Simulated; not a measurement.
# KCl (Pm-3m): equation of state

Aim: energy against volume of KCl in PBEsol, for its equilibrium volume and stiffness.

All numbers are computed with an electronic-structure code; they aren't measurements. Logs are shortened: lines on timing, memory, paths and dates and some standing lists are left out, and cuts for length are marked.

**1. The crystal as given**

The structure is cubic, space group Pm-3m (No. 221). Conventional cell: a = 3.839 Å, b = 3.839 Å, c = 3.839 Å, α = 90.00°, β = 90.00°, γ = 90.00°. K (site symmetry m-3m) is surrounded by 8 Cl at 3.32 Å. Around Cl (site symmetry m-3m) lie 8 K at 3.32 Å.

Measurements of this composition are mostly on another form, of space group No. 225.

**2. Equation of state, PBEsol**

Potentials or basis: all-electron LAPW, scalar-relativistic.

This step only gathers the single runs of the series.

Results:

| Item | Value |
| --- | --- |
| Equilibrium volume | 26.11 Å³/atom (rough: see the caveat) |
| Bulk modulus | 22 GPa (rough) |

Energy against volume, from the lowest point:
| volume (Å³/atom) | energy (meV/atom) |
| --- | --- |
| 26.596 | 0.00 |
| 27.162 | 2.08 |
| 27.728 | 5.48 |
| 28.294 | 10.04 |
| 28.860 | 15.62 |
| 29.426 | 22.10 |
| 29.991 | 29.36 |

Caveat: the minimum lies near or beyond the end of the volumes run.

Cost: the PBEsol equation of state behind this (2 atoms in its input) took 36 s on one thread of Arm Neoverse N1. The host was shared with other jobs. The program was a development build.
